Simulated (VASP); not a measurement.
# Os4Ru3 in VASP: the effect of functional

Os4Ru3, a slab with vacuum:

```
Os Ru
1.0
     2.72701    0.00000    0.00000
    -1.36351    2.36166    0.00000
     0.00000    0.00000   27.90096
Os Ru
4 3
Direct
  0.66667 0.33333 0.26881
  0.66667 0.33333 0.42294
  0.66667 0.33333 0.57706
  0.66667 0.33333 0.73119
  0.33333 0.66667 0.34587
  0.33333 0.66667 0.50000
  0.33333 0.66667 0.65413
```

Alike in all runs:

```yaml
Program: VASP 6.6.1
Task: work function
Cutoff: 520 eV
k_mesh: 8 × 8 × 1
Occupations: fermi-dirac, width 0.05 eV
Spin: no spin polarisation
```

```csv
functional,potentials or basis,largest force (eV/Å),work function (eV)
LDA,"VASP PAW LDA potentials, release 64 (Os, Ru_pv)",1.32,5.75
PBE,"VASP PAW PBE potentials, release 64 (Os, Ru_pv)",0.81,5.41
PBEsol,"VASP PAW PBE potentials, release 64 (Os, Ru_pv)",?,?
RPBE,"VASP PAW PBE potentials, release 64 (Os, Ru_pv)",0.81,5.26
revPBE,"VASP PAW PBE potentials, release 64 (Os, Ru_pv)",0.81,5.28
BLYP,"VASP PAW PBE potentials, release 64 (Os, Ru_pv)",0.82,5.07
PW91,"VASP PAW PBE potentials, release 64 (Os, Ru_pv)",0.82,5.46
```

Question: What does the run with functional PBEsol give?

Answer: Largest force 1.09 eV/Å; work function 5.53 eV.

Caveats: the PAW data sets were made with another functional, which shifts forces and pressure a little (some runs).

Run times: 7 timed runs behind this needed 1.8 to 3.4 min of wall time each (median 1.9 min), on one MPI rank of AMD EPYC 9R45 (Zen 5). Launch command: `mpirun -np 1 vasp_std > vasp.out`. The hosts were shared with other jobs, which can slow a run.
